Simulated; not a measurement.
Input and command of a calculation (plane waves; scalar-relativistic PAW potentials unless the input names others):

```yaml
crystal:
  lattice:
    - [3.3179375931, 0.0, 0.0]
    - [-1.6589687966, 2.8734182438, 0.0]
    - [0.0, 0.0, 16.65814242]
  atoms:
    - { symbol: Xx, position: [-0.0232695957, 0.0018605708, 0.003268646] }
    - { symbol: Se, position: [0.3337999788, 0.6720663991, 0.0952156879] }
    - { symbol: Se, position: [0.3561362836, 0.6594063634, 0.9015156661] }
basis:
  ecutwfc: 420
kpoints:
  mp_grid: { grid: [12, 12, 2] }
hamiltonian:
  xc: lda
scf:
  occupations: { method: gaussian, width: 0.05 }
  max_iter: 100
output:
  forces: true
  eigenvalues: true
  stress: true
```

```bash
dft run input.yaml --threads 2 --pin off --max-ram 5120MiB --backend cpu --events-out ev --progress --plain --runs-dir out
```

**Question.** Will this input run?

**Answer.** The program refuses it, because of an unknown element (crystal.atoms[0].symbol: "W" → "Xx"). With the sound run's settings it is accepted.

Abridged log:
```
Error: YAML parse error: error: line 7 column 17: `Xx` is not an element symbol (H … Og, case-exact)
 --> <input>:7:17
  |
5 |     - [0.0, 0.0, 16.65814242]
6 |   atoms:
7 |     - { symbol: Xx, position: [-0.0232695957, 0.0018605708, 0.003268646] }
  |                 ^ `Xx` is not an element symbol (H … Og, case-exact)
8 |     - { symbol: Se, position: [0.3337999788, 0.6720663991, 0.0952156879] }
9 |     - { symbol: Se, position: [0.3561362836, 0.6594063634, 0.9015156661] }
  |
```